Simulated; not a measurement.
# Ge (Fd-3m): a series of runs

Runs on Ge. Level: PBE. Tasks: single point, equation of state.

Everything below comes from runs of the program. Logs are shortened: lines on timing, memory, paths and dates and some standing lists are left out, and cuts for length are marked.

**1. Starting point**

Symmetry: Fd-3m, No. 227, cubic system. The conventional cell has a = 5.658 Å, b = 5.658 Å, c = 5.658 Å, α = 90.00°, β = 90.00°, γ = 90.00°. Ge (site symmetry -43m) is surrounded by 4 Ge at 2.45 Å.

**2. Single point, PBE, 21.28 Å³/atom (volume scaled by 0.94)**

The input, input.yaml:

```yaml
crystal:
  lattice:
    - [0.0, 2.7711609388, 2.7711609388]
    - [2.7711609388, 0.0, 2.7711609388]
    - [2.7711609388, 2.7711609388, 0.0]
  atoms:
    - { symbol: Ge, position: [0.75, 0.75, 0.75] }
    - { symbol: Ge, position: [0.5, 0.5, 0.5] }
hamiltonian:
  xc: pbe
  pseudopotentials: { kind: nc, accuracy: standard }
kpoints:
  mp_grid: { grid: [8, 8, 8] }
scf:
  occupations: { method: fermi_dirac, width: 0.05 }
output:
  forces: true
  stress: true
  eigenvalues: true
```

Potentials or basis: PseudoDojo standard (PBE files).

The run is started by

```bash
$ dft run input.yaml --threads 2 --pin off --max-ram 5632MiB --backend cpu --events-out ev --progress --plain --runs-dir out
```

The log of the run:

```text
Warning: RAYON_NUM_THREADS=2 ignored (pool sized by the plan → 2); use --threads N
Engine: dft, aarch64-unknown-linux-gnu
Pseudopotentials: kind: nc
Pseudopotential: Ge, nc, valence charge 14, recommended cutoff 1061.244064 eV (normal), Ge.nc.paw (PseudoDojo's, or run here from an input of PseudoDojo's; its table is named by hamiltonian.pseudopotentials.accuracy)
Functional definition: PBE
  parameter kappa = 0.804
  parameter beta = 0.06672455060314922
  exchange = pbe_x(kappa = kappa, mu = beta*pi^2/3)
  correlation = pbe_c(beta = beta)
Crystal: 2 atoms, lattice volume = 42.561 Å³
Basis set: ecut = 1061.244064 eV, 3383 PW (Γ), exchange–correlation on 90×90×90 points (8 copies of the dense FFT grid, shifted against one another)
Bands: 18, of which v1, the nominal top of the filled ones, is band 14 counted from 1 (13 counted from 0)
Symmetry: 48 space group operations
Space group: Fd-3m (ITA 227), of the structure as read, at distance tolerance 3.5e-5 Å
k-points: 29 of 512
Non-local potential: Ge, projectors of the file, l = 0: 2, l = 1: 2, l = 2: 2
Initial density: superposition of atomic densities (chi_scale 0.1, normalization cell)
Initial wavefunctions: pseudopotential atomic-orbital guess
Functional: x = pbe(κ = 0.804, μ = 0.2195149727645171), c = pbe(β = 0.06672455060314922)
SCF iter   1: F=—  HF=-4861.061018 eV  |F-HF|=—  |Δ(HF+E_count)|=         —  Δρ=3.69e-2  dr2=5.10e-1  ethr=3.10e-3  ⟨swp⟩=5.5  Hψ=2547  notcnv=0
preconditioner: auto → none  [insulator: Δε(μ)=0.460 eV  Ē_g=23.732 eV  σ=0.050 eV  W_gap=0.98  n_scr=14 (ndim 8)  ℏωp=30.1 eV  f_vac=0.000  D(μ)=0.01/eV (n_scr^D=0)  ε∞_Penn≈2.6]
SCF iter   2: F=—  HF=-4860.978301 eV  |F-HF|=—  |Δ(HF+E_count)|=   8.27e-2  Δρ=1.68e-2  dr2=9.74e-2  ethr=1.82e-3  ⟨swp⟩=1.4  Hψ=776  notcnv=0
SCF iter   3: F=—  HF=-4860.968415 eV  |F-HF|=—  |Δ(HF+E_count)|=   9.89e-3  Δρ=2.04e-3  dr2=4.25e-4  ethr=3.48e-4  ⟨swp⟩=3.1  Hψ=1027  notcnv=0
SCF iter   4: F=—  HF=-4860.968546 eV  |F-HF|=—  |Δ(HF+E_count)|=   1.31e-4  Δρ=4.55e-4  dr2=4.51e-5  ethr=1.52e-6  ⟨swp⟩=2.0  Hψ=930  notcnv=0
SCF iter   5: F=—  HF=-4860.968614 eV  |F-HF|=—  |Δ(HF+E_count)|=   6.79e-5  Δρ=5.02e-5  dr2=8.39e-7  ethr=1.61e-7  ⟨swp⟩=2.1  Hψ=905  notcnv=0
SCF iter   6: F=-4860.968615 eV  HF=-4860.968615 eV  |F-HF|=1.77e-8  |Δ(HF+E_count)|=   1.07e-6  Δρ=1.11e-5  dr2=2.71e-8  ethr=3.57e-10  ⟨swp⟩=7.0  Hψ=2601  notcnv=0
SCF 1 converged in 6 iterations: F = -4860.968615 eV  dr2 = 2.71e-8
SCF converged after 6 iterations
Free energy (F): -4860.968615 eV
Harris-Foulkes:  -4860.968615 eV  (|F-HF|=1.77e-8)
Internal energy: -4860.968437 eV  (E = F + TS)
E sigma→0 (E₀):  -4860.968526 eV
Entropy (-TS):   -0.000178 eV (-0.089 meV/atom)
Fermi energy:    10.643814 eV
--- Per-component energies (eV) ---
  E_band       = -250.124263
  E_kinetic    = 3649.369399
  E_local      = -3488.431539  (includes V_loc(G=0)·N_el)
  E_nonlocal   = -2562.572692
  E_hartree    = 1472.751996
  E_xc         = -1188.952882
  E_vxc        = -793.985821  (∫ρ·V_xc dr)
  E_ewald      = -2743.132721
  E_smearing   = -0.000178  (= −TS)
  E_closure    = -0.000000  (closes the sum)
  Σ components = -4860.968615   (vs F -4860.968615, Δ=0.00e0)
--- Forces (eV/Å), atoms counted from 1 ---
  atom   1  Ge    -0.00000000     0.00000000     0.00000000
  atom   2  Ge    -0.00000000     0.00000000    -0.00000000
  max |Σ_I F_I| component: 1.67e-16 eV/Å
--- Stress (GPa, compression-positive) ---
        9.179183       0.000000      -0.000000
       -0.000000       9.179183       0.000000
       -0.000000      -0.000000       9.179183
  P = ⅓ Tr σ = 9.1792 GPa (91.792 kbar)
--- Band table (eV; the first three rows and the last of 29) ---
  k-point 0: bands = ["-14.5058", "-14.5058", "-14.5058", "-14.4655", "-14.4655", "-14.2195", "-14.2195", "-14.2195", "-14.2004", "-14.2004", "-2.7922", "10.4693", "10.4693", "10.4693", "11.0808", "13.0446", "13.0446", "13.0446"]
  k-point 1: bands = ["-14.5155", "-14.5155", "-14.5030", "-14.4518", "-14.4518", "-14.2323", "-14.2323", "-14.2230", "-14.1897", "-14.1897", "-2.5904", "8.1776", "10.1050", "10.1050", "11.8011", "13.5272", "13.5272", "14.1750"]
  k-point 2: bands = ["-14.5272", "-14.5272", "-14.4960", "-14.4316", "-14.4316", "-14.2477", "-14.2477", "-14.2313", "-14.1783", "-14.1783", "-2.0033", "5.6561", "9.5199", "9.5199", "11.3570", "14.1784", "14.1784", "16.4794"]
  k-point 28: bands = ["-14.5614", "-14.5614", "-14.3975", "-14.3975", "-14.3395", "-14.3395", "-14.3012", "-14.3012", "-14.1398", "-14.1398", "1.4546", "1.4546", "6.2611", "6.2611", "15.0447", "15.0447", "15.2213", "15.2213"]
```

It took 2.8 s on 2 threads of Arm Neoverse V1, shared host; peak memory 0.35 GiB.

What came out:

- Free energy: -4860.9686 eV
- Pressure: 9.2 GPa
- Band gap on the k mesh: 0.38 eV, indirect (least direct gap 0.61 eV)

**3. Single point, PBE, 21.73 Å³/atom (volume scaled by 0.96)**

Changes to input.yaml since step 2:

```diff
@@ -2,5 +2,5 @@
   lattice:
-    - [0.0, 2.7711609388, 2.7711609388]
-    - [2.7711609388, 0.0, 2.7711609388]
-    - [2.7711609388, 2.7711609388, 0.0]
+    - [0.0, 2.7906767997, 2.7906767997]
+    - [2.7906767997, 0.0, 2.7906767997]
+    - [2.7906767997, 2.7906767997, 0.0]
   atoms:
```

Potentials or basis: PseudoDojo standard (PBE files).

The run is started by

```bash
$ dft run input.yaml --threads 2 --pin off --max-ram 5632MiB --backend cpu --events-out ev --progress --plain --runs-dir out
```

It took 2.3 s on 2 threads of Arm Neoverse V1, shared host; peak memory 0.35 GiB.

The run converged. Its results:

| Property | Result |
| --- | --- |
| Free energy | -4861.0146 eV |
| Pressure | 7.1 GPa |
| Band gap on the k mesh | 0.31 eV, indirect (least direct gap 0.41 eV) |

**4. Single point, PBE, 22.19 Å³/atom (volume scaled by 0.98)**

Changes to input.yaml since step 3:

```diff
@@ -2,5 +2,5 @@
   lattice:
-    - [0.0, 2.7906767997, 2.7906767997]
-    - [2.7906767997, 0.0, 2.7906767997]
-    - [2.7906767997, 2.7906767997, 0.0]
+    - [0.0, 2.8099234548, 2.8099234548]
+    - [2.8099234548, 0.0, 2.8099234548]
+    - [2.8099234548, 2.8099234548, 0.0]
   atoms:
@@ -19 +19,5 @@
   eigenvalues: true
+  write_density: true
+  write_potential: true
+  elf: true
+  volumetric_format: npy
```

The run is started by

```bash
$ dft run input.yaml --threads 2 --pin off --max-ram 5632MiB --backend cpu --events-out ev --progress --plain --runs-dir out
```

It took 3.9 s on 2 threads of Arm Neoverse V1, shared host; peak memory 0.36 GiB.

The run converged. Its results:

* Free energy: -4861.0498 eV
* Pressure: 5.3 GPa
* Band gap on the k mesh: 0.22 eV, direct

**5. Single point, PBE, 22.64 Å³/atom**

Changes to input.yaml since step 4:

```diff
@@ -2,5 +2,5 @@
   lattice:
-    - [0.0, 2.8099234548, 2.8099234548]
-    - [2.8099234548, 0.0, 2.8099234548]
-    - [2.8099234548, 2.8099234548, 0.0]
+    - [0.0, 2.82891, 2.82891]
+    - [2.82891, 0.0, 2.82891]
+    - [2.82891, 2.82891, 0.0]
   atoms:
```

The run is started by

```bash
$ dft run input.yaml --threads 2 --pin off --max-ram 5632MiB --backend cpu --events-out ev --progress --plain --runs-dir out
```

It took 3.8 s on 2 threads of Arm Neoverse V1, shared host; peak memory 0.36 GiB.

The run converged. Its results:

* Free energy: -4861.0755 eV
* Pressure: 3.8 GPa
* Band gap on the k mesh: none (metal or under the smearing width)

**6. Single point, PBE, 23.09 Å³/atom (volume scaled by 1.02)**

Changes to input.yaml since step 5:

```diff
@@ -2,5 +2,5 @@
   lattice:
-    - [0.0, 2.82891, 2.82891]
-    - [2.82891, 0.0, 2.82891]
-    - [2.82891, 2.82891, 0.0]
+    - [0.0, 2.8476450493, 2.8476450493]
+    - [2.8476450493, 0.0, 2.8476450493]
+    - [2.8476450493, 2.8476450493, 0.0]
   atoms:
@@ -19,5 +19 @@
   eigenvalues: true
-  write_density: true
-  write_potential: true
-  elf: true
-  volumetric_format: npy
```

Potentials or basis: PseudoDojo standard (PBE files).

The run is started by

```bash
$ dft run input.yaml --threads 2 --pin off --max-ram 5632MiB --backend cpu --events-out ev --progress --plain --runs-dir out
```

Run time: 2.3 s. Hardware: 2 threads of Arm Neoverse V1, shared host; peak memory 0.35 GiB.

The run converged. Its results:

* Free energy: -4861.0927 eV
* Pressure: 2.4 GPa
* Band gap on the k mesh: none (metal or under the smearing width)

**7. Single point, PBE, 23.54 Å³/atom (volume scaled by 1.04)**

Changes to input.yaml since step 6:

```diff
@@ -2,5 +2,5 @@
   lattice:
-    - [0.0, 2.8476450493, 2.8476450493]
-    - [2.8476450493, 0.0, 2.8476450493]
-    - [2.8476450493, 2.8476450493, 0.0]
+    - [0.0, 2.8661367691, 2.8661367691]
+    - [2.8661367691, 0.0, 2.8661367691]
+    - [2.8661367691, 2.8661367691, 0.0]
   atoms:
```

The run is started by

```bash
$ dft run input.yaml --threads 2 --pin off --max-ram 5632MiB --backend cpu --events-out ev --progress --plain --runs-dir out
```

It took 2.5 s on 2 threads of Arm Neoverse V1, shared host; peak memory 0.36 GiB.

The run converged. Its results:

```yaml
Free_energy: -4861.1023 eV
Pressure: 1.1 GPa
Band_gap_on_the_k_mesh: none (metal or under the smearing width)
```

**8. Single point, PBE, 24.00 Å³/atom (volume scaled by 1.06)**

Changes to input.yaml since step 7:

```diff
@@ -2,5 +2,5 @@
   lattice:
-    - [0.0, 2.8661367691, 2.8661367691]
-    - [2.8661367691, 0.0, 2.8661367691]
-    - [2.8661367691, 2.8661367691, 0.0]
+    - [0.0, 2.8843929095, 2.8843929095]
+    - [2.8843929095, 0.0, 2.8843929095]
+    - [2.8843929095, 2.8843929095, 0.0]
   atoms:
```

The run is started by

```bash
$ dft run input.yaml --threads 2 --pin off --max-ram 5632MiB --backend cpu --events-out ev --progress --plain --runs-dir out
```

It took 2.2 s on 2 threads of Arm Neoverse V1, shared host; peak memory 0.35 GiB.

Results (log left out):

```
Free energy            : -4861.1049 eV
Pressure               : -0.1 GPa
Band gap on the k mesh : none (metal or under the smearing width)
```

**9. Equation of state, PBE**

Potentials or basis: PseudoDojo standard.

This step only gathers the single runs of the series.

What came out:

```
Equilibrium volume : 23.96 Å³/atom (rough: see the caveat)
Bulk modulus       : 58 GPa (rough)
```

Energy against volume, from the lowest point:
| volume (Å³/atom) | energy (meV/atom) |
| --- | --- |
| 21.281 | 68.14 |
| 21.733 | 45.12 |
| 22.186 | 27.53 |
| 22.639 | 14.72 |
| 23.092 | 6.09 |
| 23.545 | 1.31 |
| 23.997 | 0.00 |

Caveat: the minimum lies near or beyond the end of the volumes run.
